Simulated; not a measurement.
Calculated quadrupolar parameters for Na₃PaF₈

The cell is a measured structure from the Crystallography Open Database (COD) whose atoms were relaxed with PBE, the cell held.

```xyz
12
Lattice="-2.7207 2.7207 5.4241 2.7207 -2.7207 5.4241 2.7207 2.7207 -5.4241" Properties=species:S:1:pos:R:3 pbc="T T T"
Na    2.7207    0.0000    2.7121
Na    0.0000    2.7207    2.7121
Na    0.0000    0.0000    5.4241
Pa    0.0000    0.0000    0.0000
F     1.2781    1.2781    1.2782
F     1.4427   -1.4427    6.7023
F     1.4427    1.4427    6.7023
F    -1.4427    1.4427    6.7023
F    -1.4427    1.4427    4.1459
F     1.4427    1.4427    4.1459
F     1.4427   -1.4427    4.1459
F     1.2781    1.2781   -1.2782
```

Atom numbers follow the list; atoms alike are taken as one site, whose name carries the number of the first.

Level of theory: DFT, PBE, plane waves and PAW, scalar-relativistic, 420 eV cutoff, Γ-centred 5×5×5 k-points, Fermi–Dirac smearing 0.02 eV.

C_Q = eQV_zz/h, which is 24.18 MHz for Q = 1 b and V_zz = 10²¹ V/m²; η = (V_xx − V_yy)/V_zz. ν_Q = 3|C_Q|/[2I(2I − 1)].

²³Na: I = 3/2, Q = 104.0 mb; ²³¹Pa: I = 3/2, Q = -1720 mb. Nuclear quadrupole moments: year-2017 set (Pyykkö).

| site | atoms (order as listed) | first shell | C_Q (MHz) | η | ν_Q (MHz) |
| --- | --- | --- | --- | --- | --- |
| Na1 | 1, 2 | 8 F at 2.40 Å | -0.214 | 0.00 | 0.107 |
| Na3 | 3 | 8 F at 2.41 Å | 0.544 | 0.00 | 0.272 |
| Pa | 4 | 8 F at 2.21 Å | 3.13 | 0.00 | 1.57 |

An axis of threefold or higher order runs through Na1, Na3 and Pa, so V_zz lies along it and η is zero.

F has no stable isotope with a ground-state quadrupole moment in the table, so these sites are left out.

Spin–orbit coupling is left out, which shifts gradients on Pa by tens of per cent.

A run of the calculation behind this (12 atoms in its input) took 18 s of wall time on one thread of Intel Xeon 6975P-C (Granite Rapids). Command: `dft run input.yaml --threads 1 --pin off --max-ram 3072MiB --backend cpu --events-out ev --progress --plain --runs-dir out`. The host was shared, so the time is rough. The program was a development build.
